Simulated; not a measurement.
Geometry optimisation: input, command and trajectory.

```yaml
crystal:
  lattice:
    - [-2.2809085454, 2.2809085454, 8.1363751826]
    - [2.2809085454, -2.2809085454, 8.1363751826]
    - [2.2809085454, 2.2809085454, -8.1363751826]
  atoms:
    - { symbol: Ca, position: [0.5, 0.0, 0.5] }
    - { symbol: Ca, position: [0.0, 0.5, 0.5] }
    - { symbol: Ca, position: [0.3258097398, 0.3258097398, 0.0] }
    - { symbol: Ca, position: [0.6741902602, 0.6741902602, 0.0] }
    - { symbol: Bi, position: [0.1374857692, 0.1374857692, 0.0] }
    - { symbol: Bi, position: [0.8625142308, 0.8625142308, 0.0] }
basis:
  ecutwfc: 420
kpoints:
  mp_grid: { grid: [10, 10, 10] }
hamiltonian:
  xc: pbesol
scf:
  occupations: { method: gaussian, width: 0.1 }
output:
  forces: true
  stress: true
  eigenvalues: true
relax:
  adjacent_minimum: "off"
  f_tol: 0.01
  max_steps: 30
  cell: { stress_tol: 0.1, fix: [volume] }
```

```bash
dft run input.yaml --threads 1 --pin off --max-ram 2560MiB --backend cpu --events-out ev --progress --plain --runs-dir out
```

Theory: DFT PBEsol, scalar-relativistic, plane waves, PAW.

The volume is held at 0.88 times that of the relaxed cell.

Of 4 frames 3 are shown, positions in Å and forces in eV/Å; the SCF threshold varies from step to step. Steps run on the plane waves of an earlier cell, with a Pulay correction in the pressure. The basis is chosen afresh for the last frame, the zero of the energies, and at times for earlier ones too; energy and pressure can step there, also at an unchanged geometry. Where two frames share a geometry here, they differ by under 2 meV/atom and 0.3 GPa.

```xyz
6
Lattice="-2.2809 2.2809 8.1364 2.2809 -2.2809 8.1364 2.2809 2.2809 -8.1364" Properties=species:S:1:pos:R:3:forces:R:3 pbc="T T T" step=1 free_energy_over_end_meV_per_atom=0.18 pressure_GPa=5.49
Ca    0.0000    2.2809    0.0000    0.0000    0.0000    0.0000
Ca    2.2809    0.0000    0.0000    0.0000    0.0000    0.0000
Ca    0.0000    0.0000    5.3018    0.0000    0.0000    0.0049
Ca    0.0000    0.0000   10.9709    0.0000    0.0000   -0.0049
Bi    0.0000    0.0000    2.2373    0.0000    0.0000    0.0441
Bi    0.0000    0.0000   14.0355    0.0000    0.0000   -0.0441
6
Lattice="-2.2761 2.2761 8.1710 2.2761 -2.2761 8.1710 2.2761 2.2761 -8.1710" Properties=species:S:1:pos:R:3:forces:R:3 pbc="T T T" step=2 free_energy_over_end_meV_per_atom=0.07 pressure_GPa=5.40
Ca    0.0000    2.2761    0.0000    0.0000    0.0000    0.0000
Ca    2.2761    0.0000    0.0000    0.0000    0.0000    0.0000
Ca    0.0000    0.0000    5.3261    0.0000    0.0000    0.0011
Ca    0.0000    0.0000   11.0158    0.0000    0.0000   -0.0011
Bi    0.0000    0.0000    2.2600    0.0000    0.0000   -0.0511
Bi    0.0000    0.0000   14.0819    0.0000    0.0000    0.0511
6
Lattice="-2.2770 2.2770 8.1644 2.2770 -2.2770 8.1644 2.2770 2.2770 -8.1644" Properties=species:S:1:pos:R:3:forces:R:3 pbc="T T T" step=4 free_energy_over_end_meV_per_atom=0.00 pressure_GPa=5.43
Ca    0.0000    2.2770    0.0000    0.0000    0.0000    0.0000
Ca    2.2770    0.0000    0.0000    0.0000    0.0000    0.0000
Ca    0.0000    0.0000    5.3196    0.0000    0.0000    0.0026
Ca    0.0000    0.0000   11.0092    0.0000    0.0000   -0.0026
Bi    0.0000    0.0000    2.2512    0.0000    0.0000   -0.0020
Bi    0.0000    0.0000   14.0776    0.0000    0.0000    0.0020
```

The run took 3 min on 1 thread of Arm Neoverse V1, with other jobs on the host, peak memory 0.74 GiB.

Spin–orbit coupling is left out, which can shift energies with elements as heavy as these.